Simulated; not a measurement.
# Sn on a Zn site + Zn on a Sn site in YbZnSn

All numbers are calculated (PBEsol, no spin polarisation, no spin-orbit coupling; PAW set soft_2, 420 eV, k-mesh 3×3×3), not measured.

The relaxed host crystal (no gap at this level of theory):

```
Yb Zn Sn
1.0
     4.59692    0.00000    0.00000
    -2.29846    3.98105    0.00000
     0.00000    0.00000    7.19429
Yb Zn Sn
2 2 2
Cartesian
  0.0000 0.0000 1.8107
  0.0000 0.0000 5.4079
  0.0000 2.6540 0.4357
  2.2985 1.3270 4.0328
  0.0000 2.6540 3.4350
  2.2985 1.3270 7.0321
```

Supercell of 18 atoms, rows of the matrix [[0,0,1],[-1,-2,0],[2,1,0]] times the cell vectors; Sn on a Zn site at (0.333, 0.667, 0.061); Zn on a Sn site at (1.333, 0.667, 0.477) in fractions of the cell above. Atoms are relaxed at the host's cell, from a start shaken by 0.03 Å near the defect.

Q: How does the lattice relax around the defect?

A: Distances from the Sn atom (Å), by shell of the perfect crystal:

| shell | perfect crystal | relaxed, charge 0 |
| --- | --- | --- |
| 3 Sn | 2.72 | 2.86 |
| 3 Yb | 2.99 | 3.13 |
| 1 Sn | 3.00 | 3.23 |

| charge | gap of the cell on the mesh (eV) |
| --- | --- |
| 0 | 0.00 |

No formation energy is given, since most atoms moved, so the host may distort by itself.

Caveats: 4f shell without a U, which puts 4f levels too near the Fermi level; most atoms moved far, the host may distort by itself; small supercell, so energies and levels can be off by tenths of an eV; one random start near the defect, so other minima are possible.

Wall time of the runs, where recorded: PBEsol single point (18 atoms), 13 s; PBEsol cell relaxation (6 atoms), 30 s; PBEsol relaxation (18 atoms), 1.7 min. They ran on 8 threads of Intel Xeon Platinum 8259CL (Skylake/Cascade Lake). The times give a sense of scale, and aren't a controlled comparison. The machines were shared with other jobs. The program was a development build.
